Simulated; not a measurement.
## BaAu$_{2}$ under pressure: fit and missing row

BaAu$_{2}$, P6/mmm, a = 4.880 Å, c = 4.236 Å. The structure is a COD entry; whether it is the stable form wasn't checked. The program: PBE, PAW, 420 eV, Γ-centred 12×12×10 mesh on 3 atoms, Gaussian smearing 0.10 eV; no spin polarisation. Cell and atoms are relaxed at each pressure, and no other structure is tried, so the rows at high pressure may lie past a change of phase.

```
V (Å³/atom) P (GPa)
          ?    60.00
     19.841    30.00
     22.656    14.98
     24.913     7.99
     27.196     3.01
     29.115    -0.01
     31.756    -3.04
```

Task: Take V0 = 29.115 Å³/atom, count pressures from its P0 = -0.01 GPa, fit the third-order Birch–Murnaghan form to the other rows, and predict the missing volume.

Result: With the Eulerian strain f = ½[(V0/V)^(2/3) − 1] and y = (P − P0)/[3f(1 + 2f)^(5/2)], the form is the line y = B0 + 1.5 B0 (B0′ − 4) f. Rows (f, y): 0.14566, 36.2; 0.09101, 36.1; 0.05475, 37.6; 0.02325, 38.6; -0.02812, 41.5. Means f = 0.05731, y = 38.000; Σ(Δf)² = 0.01741, ΣΔfΔy = -0.5415; the slope is their ratio. y = 39.78 − 31.11 f GPa, so B0 = 39.8 GPa and B0′ = 4 + 2 × (-31.11)/(3 × 39.78) = 3.48. P = 60.00 GPa is met at f = 0.23509 (y = 32.47), so V = V0 (1 + 2f)^(−3/2) = 16.333 Å³/atom. The run gave 17.400 Å³/atom, so the fit is 1.067 Å³/atom too low, 7.4 % of the span of the series, against an rms of 0.079 Å³/atom on the fitted rows. The row lies outside the fitted range. A fourth-order term fitted to the same rows gives P = 53.90 GPa at this row's volume (the line 48.38, the run 60.00), which recovers part of the miss. Also, this row ran on the mesh 12×12×14, its neighbour on 12×12×12, which can shift it a little. With a term in f² added B0′ becomes 3.05, so this figure hangs on the form.

The mesh isn't the same in all rows (12×12×10, 12×12×12, 12×12×14). Spin–orbit coupling is left out, which can shift energies with elements as heavy as these.

Cost: 7 of the runs behind this (inputs of 3 atoms) took 63 to 77 s of wall time each (median 68 s), on one thread of AMD EPYC 7B13 (Zen 3), where recorded. For example: PBE cell relaxation, 77 s. Launch command of the longest: `dft run input.yaml --threads 1 --pin off --max-ram 3072MiB --backend cpu --events-out ev --progress --plain --runs-dir out`. Some hosts were shared, and the program was a development build.
